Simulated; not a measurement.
## Sb6O: the effect of functional

Slab: Sb6O, a slab with vacuum.

```xyz
14
Lattice="6.3200 0.0000 0.0000 0.0000 8.9378 0.0000 0.0000 0.0000 23.7038" Properties=species:S:1:pos:R:3 pbc="T T T"
Sb    0.0000    2.2345    8.0000
Sb    0.0000    6.7034    8.0000
Sb    3.1600    2.2345    8.0000
Sb    3.1600    6.7034    8.0000
Sb    0.0000    4.4689   10.2345
Sb    0.0000    0.0000   10.2345
Sb    3.1600    4.4689   10.2345
Sb    3.1600    0.0000   10.2345
Sb    0.0000    6.7034   12.4689
Sb    0.0000    2.2345   12.4689
Sb    3.1600    6.7034   12.4689
Sb    3.1600    2.2345   12.4689
O     1.5800    8.9378   13.5889
O     1.5800    8.9378   14.8238
```

The cell isn't the ideal one: O2 (upright) over a hollow site of the (1 1 0) slab of Sb, cut from the database cell, not relaxed.

Alike in all runs:

* Program: an electronic-structure code
* Task: projected density of states
* Potentials or basis: built-in PAW
* k mesh: 4 × 3 × 1
* Occupations: fermi-dirac, width 0.05 eV
* Spin: no spin polarisation

| functional | cutoff | largest force (eV/Å) | work function (eV) |
| --- | --- | --- | --- |
| LDA | 420 eV (not typed: the program's choice for these potentials) | 0.79 | 5.47 |
| PBEsol | 420 eV (not typed: the program's choice for these potentials) | 1.37 | 5.23 |
| RPBE | 420 eV (not typed: the program's choice for these potentials) | 2.52 | 5.08 |
| revPBE | 420 eV (not typed: the program's choice for these potentials) | 2.40 | 5.08 |
| BLYP | 420 eV (not typed: the program's choice for these potentials) | 2.75 | 5.02 |
| r2SCAN | 500 eV (not typed: the program's choice for these potentials) | ? | ? |

Q: What does the run with functional r2SCAN give?

A: Largest force 1.50 eV/Å; work function 5.35 eV.

Caveats: the PAW data sets come from PBE, with cores solved anew for the run's functional, which leaves a small shift of forces and pressure.

Runs at the PBE level aren't shown here.

Timing: 6 timed runs behind this (inputs of 14 atoms) needed 1.9 to 3.5 min of wall time each (median 2 min), on 4 threads of Arm Neoverse V2. Launch command: `dft run input.yaml --threads 4 --pin off --max-ram 11264MiB --backend cpu --events-out ev --progress --plain --runs-dir out`. The hosts were shared, so the times are rough. The program was a development build.
